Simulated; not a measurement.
**Pressure against volume: C**

Space group R-3m:H (No. 166). a = 2.460 Å, b = 2.460 Å, c = 33.450 Å, α = 90.00°, β = 90.00°, γ = 120.00°
```tsv
atom	site	symmetry	x	y	z
C	6c	3m	0.0000	0.0000	0.0500
C	6c	3m	0.0000	0.0000	0.2830
```

The runs use the primitive cell with vectors (1.230, 0.710, 11.150), (-1.230, 0.710, 11.150), (0.000, -1.420, 11.150) Å, to which the k mesh refers.

The cell is COD entry 1000065, as deposited and not checked against the literature; nothing was relaxed.

Methods: DFT, PBE, all-electron LAPW, scalar-relativistic; DFT, PBE, PAW with the program's default frozen-core files, scalar-relativistic.

For LAPW: a Γ-centred 15×15×15 k mesh, Fermi–Dirac smearing of 0.08 eV, basis error target 1 meV/atom, no spin polarisation. PAW takes a cutoff of 420 eV at this cell. The runs share mesh, smearing and spin set-up. Plane-wave (PAW) pressures include the program's estimate of the Pulay term.

The cell above is scaled evenly, with fractional coordinates and shape held.

```tsv
V/V(cell)	V (Å³/atom)	P, LAPW (GPa)	P, PAW (GPa)	free energy over the lowest listed, PAW (meV/atom)
0.9400	13.732	13.32	13.37	40.2
0.9600	14.024	9.04	9.08	19.7
0.9800	14.317	5.12	5.17	6.8
0.9900	14.463	3.30	3.34	2.9
1.0000	14.609	1.55	1.59	0.7
1.0100	14.755	-0.12	-0.08	0.0
1.0200	14.901	-1.71	-1.67	0.8
1.0400	15.193	?	?	?
1.0600	15.485	-7.41	-7.37	17.6
```

**Question.** Fill in the row V/V(cell) = 1.0400.

**Answer.** P, LAPW (GPa) = -4.69, P, PAW (GPa) = -4.65, free energy over the lowest listed, PAW (meV/atom) = 6.6.

**Question.** What do Birch–Murnaghan fits to the pressures give?

**Answer.** LAPW: V0 = 14.74 Å³/atom, B0 = 165 GPa, B0′ = 3.6; PAW: V0 = 14.75 Å³/atom, B0 = 165 GPa, B0′ = 3.6.

PAW's V0 lies 0.03 % from the all-electron value and its B0 -0.1 %. With shape and internal coordinates held, B0 is an upper bound to the relaxed modulus.

Run times: 18 timed runs behind this (inputs of 4 atoms) needed 11 s to 3.5 min of wall time each (median 98 s), on one thread of various Arm Neoverse and Intel Xeon processors. Launch command: `dft run input.yaml --threads 1 --pin off --max-ram 4096MiB --backend cpu --events-out ev --progress --plain --runs-dir out`. The hosts were shared, and the program was a development build.
